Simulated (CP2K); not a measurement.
**Cu3Pd under changes of volume**

One of the cells (12.561 Å³/atom); the others are scaled copies at fixed shape and fractional positions:

```
Pd Cu
1.0
     3.69000    0.00000    0.00000
     0.00000    3.69000    0.00000
     0.00000    0.00000    3.69000
Pd Cu
1 3
Direct
  0.00000 0.00000 0.00000
  0.50000 0.50000 0.00000
  0.50000 0.00000 0.50000
  0.00000 0.50000 0.50000
```

| Quantity | Value |
| --- | --- |
| Program | CP2K 2026.2 |
| Functional | PBEsol |
| Potentials or basis | POTENTIAL_UZH Pd GTH-PBE-q18, Cu GTH-PBE-q11; TZVP-MOLOPT-PBE-GTH basis |
| Density cutoff | 6803 eV |
| k mesh | 7 × 7 × 7 |
| Occupations | fermi-dirac, width 0.0259 eV |
| Spin | no spin polarisation |

| volume (Å³/atom) | energy over the lowest point (meV/atom) | pressure (GPa) |
| --- | --- | --- |
| 11.807 | 14.44 | 9.0 |
| 12.058 | ? | ? |
| 12.310 | 0.00 | 0.5 |
| 12.561 | 1.99 | -3.0 |
| 12.812 | 9.16 | -6.1 |
| 13.063 | 20.92 | -8.8 |
| 13.315 | 36.72 | -11.2 |

What does the run at 12.058 Å³/atom give?

Energy over the lowest point 3.89 meV/atom; pressure 4.5 GPa.

Worked out: A Birch-Murnaghan fit of order 3 (a polynomial in V^(-2/3)) to the other rows has its minimum at 12.35 Å³/atom with B0 = V·E''(V) = 181 GPa and B' = 5.2. It gives 3.89 meV/atom at 12.058 Å³/atom, against the run's 3.89, and -dE/dV = 4.5 GPa, against 4.5.

Energies are extrapolated to zero smearing.

Caveats: the potentials were made for another functional, which shifts forces and pressure; the basis of atomic orbitals isn't converged, which shifts pressures, moduli and gaps.

Time and hardware: 7 timed runs behind this (PBEsol single point; inputs of 4 atoms) took 83 s to 2.6 min of wall time each (median 96 s), on 2 MPI ranks of Intel Xeon Platinum 8488C (Sapphire Rapids). Launch command: `OMP_NUM_THREADS=1 mpirun -n 2 cp2k.psmp -i cu3pd_eos.inp -o cu3pd_eos.out`. The hosts were shared, so the times are rough.
